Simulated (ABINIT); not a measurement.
# B5W2 (R-3m) in ABINIT: reference runs

Reference runs on B5W2: the cell as given and a disturbed copy.

All numbers are computed with ABINIT 10.8.3 (patched build); they aren't measurements. Logs are shortened: lines on timing, memory, paths and dates and some standing lists are left out, and cuts for length are marked. The log counts tension as positive stress, the text compression.

### 1 Starting point

Symmetry: R-3m, No. 166, trigonal system. The conventional cell has a = 3.011 Å, b = 3.011 Å, c = 20.930 Å, α = 90.00°, β = 90.00°, γ = 120.00°. W (site symmetry 3m) has 13 B at 2.31 to 2.59 Å as nearest neighbours. B (site symmetry -3m) has 6 B at 1.78 Å as nearest neighbours. B (site symmetry 3m) has 3 B at 1.74 Å as nearest neighbours. B (site symmetry 3m) is surrounded by 6 B at 1.78 to 1.92 Å.

### 2 Single point, PBE

Contents of run.abi:

```
# Pseudopotentials
pp_dirpath "./"
pseudos "W.GGA_PBE-JTH.xml, B.GGA_PBE-JTH.xml"

# Structure
structure "poscar:POSCAR"
natom 7

# Plane-wave basis
ecut 16.0
pawecutdg 32.0

# k points
kptopt 1
ngkpt 10 10 10
nshiftk 1
shiftk 0.0 0.0 0.0

# Exchange and correlation
ixc 11

# Bands and occupations
nband 26
occopt 3
tsmear 0.00183747

# SCF cycle
nstep 100
tolvrs 1.0e-9

# Output
iomode 3
prtwf 0
prtden 0
prteig 0
prtebands 0
```

Contents of POSCAR:

```
B5W2
1.0
    1.5055000000      0.8692008303      6.9766666667
   -1.5055000000      0.8692008303      6.9766666667
    0.0000000000     -1.7384016605      6.9766666667
W B
2 5
Direct
    0.9250000000      0.9250000000      0.9250000000  W
    0.0750000000      0.0750000000      0.0750000000  W
    0.5000000000      0.5000000000      0.5000000000  B
    0.6670000000      0.6670000000      0.6670000000  B
    0.3330000000      0.3330000000      0.3330000000  B
    0.8140000000      0.8140000000      0.8140000000  B
    0.1860000000      0.1860000000      0.1860000000  B
```

Potentials or basis: JTH PAW PBE v2.0.

The run is started by

```sh
$ abinit run.abi > log 2>&1
```

run.abo:

```text
.Version 10.8.3 of ABINIT
 Symmetries : space group R-3 m (#166); Bravais hR (rhombohedral)
================================================================================
 Values of the parameters that define the memory need of the present run
     intxc =       0    ionmov =       0      iscf =      17    lmnmax =      18
     lnmax =       6     mgfft =      50  mpssoang =       3    mqgrid =    3001
     natom =       7  nloc_mem =       2    nspden =       1   nspinor =       1
    nsppol =       1      nsym =      12    n1xccc =       1    ntypat =       2
    occopt =       3   xclevel =       2
       mpw =        1143          nfft =      125000          nkpt =         116
 PAW method is used; the additional fine FFT grid is defined by:
   mgfftf=        72    nfftf =    373248
================================================================================
================================================================================

--------------------------------------------------------------------------------
------------- Echo of variables that govern the present computation ------------
--------------------------------------------------------------------------------
 -outvars: echo values of preprocessed input variables --------
            acell      1.0000000000E+00  1.0000000000E+00  1.0000000000E+00 Bohr
              amu      1.83850000E+02  1.08110000E+01
             ecut      1.60000000E+01 Hartree
                       outvar_i_n : Printing only first  50 k-points.
              ixc          11
                       outvar_i_n : Printing only first  50 k-points.
         kptrlatt       10    0    0      0   10    0      0    0   10
          kptrlen      5.68996537E+01
            natom           7
            nband          26
            ngfft          50      50      50
          ngfftdg          72      72      72
             nkpt         116
            nstep         100
             nsym          12
           ntypat           2
                       prtocc : prtvol=0, do not print more k-points.
           occopt           3
        pawecutdg      3.20000000E+01 Hartree
         pawxcdev           0
           prtden           0
        prtebands           0
           prteig           0
            prtwf           0
            rprim      2.8449826826E+00  1.6425515177E+00  1.3183989272E+01
                      -2.8449826826E+00  1.6425515177E+00  1.3183989272E+01
                       0.0000000000E+00 -3.2851030352E+00  1.3183989272E+01
          spgroup         166
           tolvrs      1.00000000E-09
           tsmear      1.83747000E-03 Hartree
            typat      1  1  2  2  2  2  2
           useylm           1
                       outvars : Printing only first  50 k-points.
           xangst      2.5732299915E-17  9.2499962330E-11  1.9360250000E+01
                      -7.1161255252E-18  7.4999961213E-12  1.5697500000E+00
                       0.0000000000E+00  4.9999748974E-11  1.0465000000E+01
                       4.5408055812E-17  6.6700218474E-11  1.3960310000E+01
                       2.9056641748E-17  3.3299921478E-11  6.9696900000E+00
                       8.1702270738E-17  8.1399640168E-11  1.7037020000E+01
                       2.0084448678E-17  1.8599929030E-11  3.8929800000E+00
            xcart      4.8626999429E-17  1.7479959546E-10  3.6585570229E+01
                      -1.3447528320E-17  1.4172938615E-11  2.9663975862E+00
                       0.0000000000E+00  9.4485831925E-11  1.9775983908E+01
                       8.5808789395E-17  1.2604514545E-10  2.6381162533E+01
                       5.4909095042E-17  6.2927731608E-11  1.3170805283E+01
                       1.5439491556E-16  1.5382302666E-10  3.2195301802E+01
                       3.7954107391E-17  3.5148771829E-11  7.3566660137E+00
             xred      9.2500000000E-01  9.2500000000E-01  9.2500000000E-01
                       7.5000000000E-02  7.5000000000E-02  7.5000000000E-02
                       5.0000000000E-01  5.0000000000E-01  5.0000000000E-01
                       6.6700000000E-01  6.6700000000E-01  6.6700000000E-01
                       3.3300000000E-01  3.3300000000E-01  3.3300000000E-01
                       8.1400000000E-01  8.1400000000E-01  8.1400000000E-01
                       1.8600000000E-01  1.8600000000E-01  1.8600000000E-01
            znucl       74.00000    5.00000

================================================================================

 chkinp: Checking input parameters for consistency.

================================================================================
== DATASET  1 ==================================================================

--- !DatasetInfo
iteration_state: {dtset: 1, }
dimensions: {natom: 7, nkpt: 116, mband: 26, nsppol: 1, nspinor: 1, nspden: 1, mpw: 1143, }
[... 141 lines left out ...]
    4      -0.104254461565     -0.104254461565     -0.104254461565
    5       0.104254461565      0.104254461565      0.104254461565
    6      -0.081198883791     -0.081198883791     -0.081198883791
    7       0.081198883791      0.081198883791      0.081198883791

 cartesian coordinates (angstrom) at end:
    1      0.00000000000000     0.00000000009250    19.36025000009250
    2     -0.00000000000000     0.00000000000750     1.56975000000750
    3      0.00000000000000     0.00000000005000    10.46500000005000
    4      0.00000000000000     0.00000000006670    13.96031000006670
    5      0.00000000000000     0.00000000003330     6.96969000003330
    6      0.00000000000000     0.00000000008140    17.03702000008140
    7      0.00000000000000     0.00000000001860     3.89298000001860

 cartesian forces (hartree/bohr) at end:
    1      0.00000000000000     0.00000000000000    -0.00997277783735
    2     -0.00000000000000    -0.00000000000000     0.00997277783735
    3      0.00000000000000    -0.00000000000000    -0.00000000000000
    4     -0.00000000000000     0.00000000000000     0.00790765673540
    5     -0.00000000000000    -0.00000000000000    -0.00790765673540
    6      0.00000000000000    -0.00000000000000     0.00615890093025
    7      0.00000000000000     0.00000000000000    -0.00615890093025
 frms,max,avg= 4.3634782E-03 9.9727778E-03   0.000E+00  0.000E+00  0.000E+00 h/b

 cartesian forces (eV/Angstrom) at end:
    1      0.00000000000000     0.00000000000000    -0.51282085522619
    2     -0.00000000000000    -0.00000000000000     0.51282085522619
    3      0.00000000000000    -0.00000000000000    -0.00000000000000
    4     -0.00000000000000     0.00000000000000     0.40662805850307
    5     -0.00000000000000    -0.00000000000000    -0.40662805850307
    6      0.00000000000000    -0.00000000000000     0.31670341943022
    7      0.00000000000000     0.00000000000000    -0.31670341943022
 frms,max,avg= 2.2437907E-01 5.1282086E-01   0.000E+00  0.000E+00  0.000E+00 e/A
 length scales=  1.000000000000  1.000000000000  1.000000000000 bohr
              =  0.529177210544  0.529177210544  0.529177210544 angstroms
 Fermi (or HOMO) energy (hartree) =   0.46740   Average Vxc (hartree)=  -0.50017
 Eigenvalues (hartree) for nkpt= 116  k points:
 kpt#   1, nband= 26, wtk=  0.00100, kpt=  0.0000  0.0000  0.0000 (reduced coord)
  -2.29097   -2.29075   -0.99198   -0.98507   -0.96868   -0.96868   -0.96819   -0.96819
  -0.19747   -0.07374    0.02885    0.21063    0.22819    0.27210    0.27210    0.29315
   0.29315    0.33184    0.33184    0.38015    0.38015    0.39818    0.43778    0.43778
   0.49064    0.49065
      occupation numbers for kpt#   1
   2.00000    2.00000    2.00000    2.00000    2.00000    2.00000    2.00000    2.00000
   2.00000    2.00000    2.00000    2.00000    2.00000    2.00000    2.00000    2.00000
   2.00000    2.00000    2.00000    2.00000    2.00000    2.00000    2.00000    2.00000
   0.00001    0.00001
 prteigrs : prtvol=0 or 1, do not print more k-points.

--- !EnergyTerms
iteration_state     : {dtset: 1, }
comment             : Components of total free energy in Hartree
kinetic             :  2.36177265912300E+01
hartree             :  2.31932370348309E+01
xc                  : -2.13894941691440E+01
Ewald energy        : -1.36750161489827E+02
psp_core            :  1.33913950104183E+01
local_psp           : -6.22340287346202E+01
PAW spherical_terms :  7.87925676763314E+00
internal            : -1.52292068989479E+02
'-kT*entropy'       : -5.19578855019132E-04
total_energy        : -1.52292588568334E+02
total_energy_eV     : -4.14409244993321E+03
...

--- !EnergyTermsDC
iteration_state     : {dtset: 1, }
comment             : '"Double-counting" decomposition of free energy'
band_energy         : -1.56021344529224E+01
Ewald energy        : -1.36750161489827E+02
psp_core            :  1.33913950104183E+01
xc_dc               : -2.84799605796064E+01
PAW spherical_terms :  1.51487925795965E+01
internal            : -1.52292068932341E+02
'-kT*entropy'       : -5.19578855019132E-04
total_energy_dc     : -1.52292588511196E+02
total_energy_dc_eV  : -4.14409244837841E+03
...

--- !EnergyTermsWithPAWCore
iteration_state     : {dtset: 1, }
comment             : 'Components of total free energy, including PAW core contributions'
Total energy        : -3.24100299232056E+04
Total energy DC     : -3.24100299231485E+04
Total energy (eV)   : -8.81921842484150E+05
Total energy DC (eV): -8.81921842482595E+05
...

 Cartesian components of stress tensor (hartree/bohr^3)
  sigma(1 1)= -9.93733520E-04  sigma(3 2)= -1.68338183E-13
  sigma(2 2)= -9.93733520E-04  sigma(3 1)=  0.00000000E+00
  sigma(3 3)= -8.67041655E-04  sigma(2 1)=  0.00000000E+00

-Cartesian components of stress tensor (GPa)         [Pressure=  2.7994E+01 GPa]
- sigma(1 1)= -2.92366495E+01  sigma(3 2)= -4.95268035E-09
- sigma(2 2)= -2.92366495E+01  sigma(3 1)=  0.00000000E+00
- sigma(3 3)= -2.55092462E+01  sigma(2 1)=  0.00000000E+00

== END DATASET(S) ==============================================================
================================================================================

 -outvars: echo values of variables after computation  --------
            acell      1.0000000000E+00  1.0000000000E+00  1.0000000000E+00 Bohr
           etotal     -1.5229258851E+02
            fcart      6.0867114899E-18  2.7374047370E-18 -9.9727778373E-03
                      -4.3985856833E-18 -2.7374047370E-18  9.9727778373E-03
                       8.4406290331E-19 -0.0000000000E+00 -0.0000000000E+00
                      -1.2289099949E-18  2.4888983101E-18  7.9076567354E-03
                      -2.9914045216E-18 -2.4888983101E-18 -7.9076567354E-03
                       8.2503212659E-19 -1.5981654861E-18  6.1589009303E-03
                       8.6309368003E-19  1.5981654861E-18 -6.1589009303E-03
            rprim      2.8449826826E+00  1.6425515177E+00  1.3183989272E+01
                      -2.8449826826E+00  1.6425515177E+00  1.3183989272E+01
                       0.0000000000E+00 -3.2851030352E+00  1.3183989272E+01
           strten     -9.9373351952E-04 -9.9373351965E-04 -8.6704165520E-04
                      -1.6833818339E-13  0.0000000000E+00  0.0000000000E+00
           xangst      2.5732299915E-17  9.2499962330E-11  1.9360250000E+01
                      -7.1161255252E-18  7.4999961213E-12  1.5697500000E+00
                       0.0000000000E+00  4.9999748974E-11  1.0465000000E+01
                       4.5408055812E-17  6.6700218474E-11  1.3960310000E+01
                       2.9056641748E-17  3.3299921478E-11  6.9696900000E+00
                       8.1702270738E-17  8.1399640168E-11  1.7037020000E+01
                       2.0084448678E-17  1.8599929030E-11  3.8929800000E+00
             xred      9.2500000000E-01  9.2500000000E-01  9.2500000000E-01
                       7.5000000000E-02  7.5000000000E-02  7.5000000000E-02
                       5.0000000000E-01  5.0000000000E-01  5.0000000000E-01
                       6.6700000000E-01  6.6700000000E-01  6.6700000000E-01
                       3.3300000000E-01  3.3300000000E-01  3.3300000000E-01
                       8.1400000000E-01  8.1400000000E-01  8.1400000000E-01
                       1.8600000000E-01  1.8600000000E-01  1.8600000000E-01
 Calculation completed.
```

Run time: 7.7 min. Hardware: 1 thread of Arm Neoverse V1, shared host; peak memory 0.36 GiB.

Results:

| Property | Result |
| --- | --- |
| Free energy | -4144.0924 eV |
| Pressure | 28.0 GPa |
| Largest force | 0.513 eV/Å |
| Band gap on the k mesh | none (metal or under the smearing width) |

Forces in eV/Å, atoms in the order of the input:
```
W    0.000  0.000 -0.513
W    0.000  0.000  0.513
B    0.000  0.000  0.000
B    0.000  0.000  0.407
B    0.000  0.000 -0.407
B    0.000  0.000  0.317
B    0.000  0.000 -0.317
```

Caveat: so large a pressure means that the cell lies far from this level's equilibrium, or that cutoff or potentials fall short; the atomic spheres overlap. Spin-orbit coupling is left out, which matters for the levels of W.

(Continued in part 2 of 2.)
